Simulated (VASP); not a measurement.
TePtSe:

```
CELL_PARAMETERS angstrom
3.90767 0.00000 0.00000
-1.95383 3.38414 0.00000
0.00000 0.00000 5.34242
ATOMIC_POSITIONS crystal
Pt 0.33333 0.66667 0.99249
Se 0.66667 0.33333 0.75490
Te 0.00000 0.00000 0.25261
```

The cell comes from a database or a generator and needn't be the stable form of this composition.

Base run:

| Property | Result |
| --- | --- |
| Program | VASP 6.6.1 |
| Functional | PBEsol |
| Potentials or basis | VASP PAW PBE potentials, release 64 (Pt, Se, Te) |
| Cutoff | 520 eV |
| k mesh | 6 × 6 × 4 |
| Occupations | gaussian, width 0.05 eV |
| Spin | collinear spin, ferromagnetic start |
| Starting moments | [0.5, 0.0, 0.0] μB |
| Hubbard terms | Pt d U = 6 eV |

Its results: band gap on the k mesh none (metal or under the smearing width); pressure -5.6 GPa; net moment 0.00 μB per cell; largest force 0.294 eV/Å.

Task: The run is repeated on the same cell with these changes: hubbard terms from Pt d U = 6 eV to Pt d U = 7 eV; further incar settings from ALGO = Fast; EDIFF = 1e-07 to ALGO = Fast; EDIFF = 1e-07; NBANDS = 22. What comes out?

Result: Band gap on the k mesh none (metal or under the smearing width); pressure -6.4 GPa; net moment 0.00 μB per cell; largest force 0.381 eV/Å.

Caveats: the PAW data sets were made with another functional, which shifts forces and pressure a little.

Time and hardware: of two timed runs behind this (PBEsol+U single point; inputs of 3 atoms), the shorter took 39 s of wall time and the longer 57 s, on one MPI rank of AMD EPYC 9R45 (Zen 5). Launch command: `mpirun -np 1 vasp_std > vasp.out`. The hosts were shared with other jobs, which can slow a run.
